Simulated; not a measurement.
## C (P6_3/mmc)

These are results of an electronic-structure code, DFT PBE, scalar-relativistic, plane waves, PAW, not measurements.

Plane waves to 420 eV, a k mesh through Γ of 12×12×6 on the computed 4-atom cell and Gaussian smearing (0.02 eV); no spin polarisation.

The structure is relaxed at this level of theory with its symmetry kept.

```xyz
4
Lattice="2.5116 0.0000 0.0000 -1.2558 2.1751 0.0000 0.0000 0.0000 4.1804" Properties=species:S:1:pos:R:3 pbc="T T T"
C     0.0000    1.4501    0.2622
C     1.2558    0.7250    2.3524
C     0.0000    1.4501    1.8279
C     1.2558    0.7250    3.9181
```

| Property | Result |
| --- | --- |
| Space group | P6_3/mmc (No. 194) |
| Volume per atom | 5.71 Å³ |
| Formation energy from the elements' standard states (uncorrected) | +0.161 eV/atom |
| Kohn–Sham band gap | 3.35 eV, indirect from Γ to K |
| Löwdin character of the top 1 eV of the valence band | C 2p 98 % |
| Löwdin character of the lowest 1 eV of the conduction band | C 2p 80 %, unprojected 20 % |
| Electron masses at the edge by Cartesian direction of the standard setting (m_e; degenerate bands sorted by energy; no spin-orbit coupling) | x: 0.48; y: 0.48; z: 0.28 |
| Hole masses at the edge by Cartesian direction of the standard setting (m_e; degenerate bands sorted by energy; no spin-orbit coupling) | x: 0.66, 0.28; y: 0.66, 0.28; z: 0.69, 0.69 |
| Bulk modulus | 433 GPa |
| Its pressure derivative | 3.7 |

Run times: 11 of the runs behind this (inputs of 4 atoms) took 1.2 to 30 s of wall time each (median 4.7 s), on one thread of AMD EPYC 9R14 (Zen 4) or Arm Neoverse V2 (where recorded). Among them: PBE fixed-volume relaxation (7 runs), 4 to 5.2 s each; PBE cell relaxation, 4.9 s; PBE single point, 30 s. Each time covers all that its run computed. Some hosts were shared, and the program was a development build.
